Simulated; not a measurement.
Field gradients of Mg₂BO₃F from run to run

Cell of run 1: a COD entry, atoms as given.

Space group Pnma (No. 62); a = 9.3300, b = 3.0980, c = 9.3900 Å.

| site | Wyckoff | site symmetry | x | y | z |
| --- | --- | --- | --- | --- | --- |
| Mg1 | 4c | .m. | 0.1345 | 0.7500 | 0.9290 |
| Mg5 | 4c | .m. | 0.4010 | 0.2500 | 0.8190 |
| B | 4c | .m. | 0.1740 | 0.7500 | 0.6300 |
| O13 | 4c | .m. | 0.2590 | 0.7500 | 0.7520 |
| O17 | 4c | .m. | 0.0290 | 0.7500 | 0.6420 |
| O21 | 4c | .m. | 0.2390 | 0.7500 | 0.4980 |
| F | 4c | .m. | 0.9910 | 0.2500 | 0.8890 |

One atom of each set is listed.

Relaxed positions (PBE, cell held):

Mg1 (0.1341, 0.7500, 0.9286)
Mg5 (0.3988, 0.2500, 0.8192)
B (0.1737, 0.7500, 0.6292)
O13 (0.2579, 0.7500, 0.7513)
O17 (0.0287, 0.7500, 0.6420)
O21 (0.2393, 0.7500, 0.4960)
F (0.9911, 0.2500, 0.8894)

All runs are DFT with the program (plane waves and PAW, scalar-relativistic unless spin–orbit coupling is named, Γ-centred meshes, Fermi–Dirac smearing where given) in this cell.

Run 1: PBE, atoms as given; 420 eV, 3×7×3 k-points, smearing 0.02 eV.
Run 2: PBE, atoms relaxed; 420 eV, 3×7×3 k-points, smearing 0.02 eV.
Run 3: r2SCAN, at the relaxed atoms; 500 eV, 3×7×3 k-points, smearing 0.02 eV.

Task: What does each run give, and what moves the gradients most?

Result: 

```tsv
run	O13 V_zz (η)	O17 V_zz (η)	O21 V_zz (η)
1	-5.77 (0.87)	-7.48 (0.54)	-5.80 (0.87)
2	-5.82 (0.85)	-7.57 (0.54)	-5.82 (0.94)
3	-5.92 (0.83)	-7.61 (0.55)	-5.90 (0.92)
```

V_zz in 10²¹ V/m²; 3 of the 7 sets of like atoms are followed. Against run 1, the gradient tensors on these sites move by at most 0.28 in run 2 (O17), 0.25 in run 3 (O13). Taken one at a time, the positions of the atoms (as given or relaxed) move the tensors on these sites by up to 0.28 (largest principal value of the change, on O17), the functional (r2SCAN with its higher cutoff) by 0.10 (O13).

In run 1 the atoms aren't at the calculated equilibrium (largest force 0.51 eV/Å).

Time and hardware: 3 timed runs behind this (inputs of 28 atoms) took 41 s to 1.8 min of wall time each, on one thread of Intel Xeon Platinum 8259CL (Skylake/Cascade Lake). Launch command: `dft run input.yaml --threads 1 --pin off --max-ram 3072MiB --backend cpu --events-out ev --progress --plain --runs-dir out`. The hosts were shared with other jobs. The program was a development build.
